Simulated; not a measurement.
A run of the program:

File input.yaml:

```yaml
crystal:
  lattice:
    - [1.5863159867, 0.915859962, 5.1343890851]
    - [-1.5863159867, 0.915859962, 5.1343890851]
    - [0.0, -1.8317199239, 5.1343890851]
  atoms:
    - { symbol: Ta, position: [0.5, 0.5, 0.5] }
    - { symbol: Hf, position: [0.0, 0.0, 0.0] }
    - { symbol: "N", position: [0.749702, 0.749702, 0.749702] }
    - { symbol: "N", position: [0.250298, 0.250298, 0.250298] }
kpoints:
  mp_grid: { grid: [10, 10, 10] }
scf:
  occupations: { method: fermi_dirac, width: 0.05 }
hamiltonian:
  xc: pbesol
  pseudopotentials: { kind: all_electron, lapw: { basis_error: 0.002 } }
output:
  forces: true
  stress: true
  eigenvalues: true
  dos: { projected: false, de: 0.1, e_range: [-10, 10] }
```

Potentials or basis: all-electron LAPW, scalar-relativistic.

Run with:

```bash
$ dft run input.yaml --threads 2 --pin off --max-ram 8192MiB --backend cpu --events-out ev --progress --plain --runs-dir out
```

Hardware: 2 threads of Arm Neoverse V2, on a shared host.

How long does it take, and how much memory?

It took 64 s on 2 threads of Arm Neoverse V2 (shared host), peak memory 1 GiB. Counts: scf iterations 13, plane waves 603, k points 116, bands 60.
